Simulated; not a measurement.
Input and command of a calculation (plane waves; scalar-relativistic PAW potentials unless the input names others):

```yaml
crystal:
  lattice:
    - [3.6350197006, 0.0, 0.0]
    - [-1.8175098503, 3.148019404, 0.0]
    - [0.0, 0.0, 5.7227454322]
  atoms:
    - { symbol: Zr, position: [-0.0460254069, -0.0336929363, -0.0524223912] }
    - { symbol: S, position: [0.3333333333, 0.6666666667, 0.2552453883] }
    - { symbol: S, position: [0.6666666667, 0.3333333333, 0.7447546117] }
basis:
  ecutwfc: 420
kpoints:
  mp_grid: { grid: [12, 12, 6], kspacing: 0.3 }
hamiltonian:
  xc: pbe
  dispersion: d3bj
scf:
  occupations: { method: gaussian, width: 0.05 }
  max_iter: 60
output:
  forces: true
  eigenvalues: true
  stress: true
```

```bash
dft run input.yaml --threads 2 --pin off --max-ram 5120MiB --backend cpu --events-out ev --progress --plain --runs-dir out
```

Question: What will the program do with this input?

Answer: The program refuses it, because of a mesh typed together with a spacing (kpoints.mp_grid.kspacing: not typed → 0.3). Without that key it is accepted.

Abridged log:
```
Error: invalid value for `kpoints.mp_grid.kspacing`: mutually exclusive with `grid` — set one or the other
```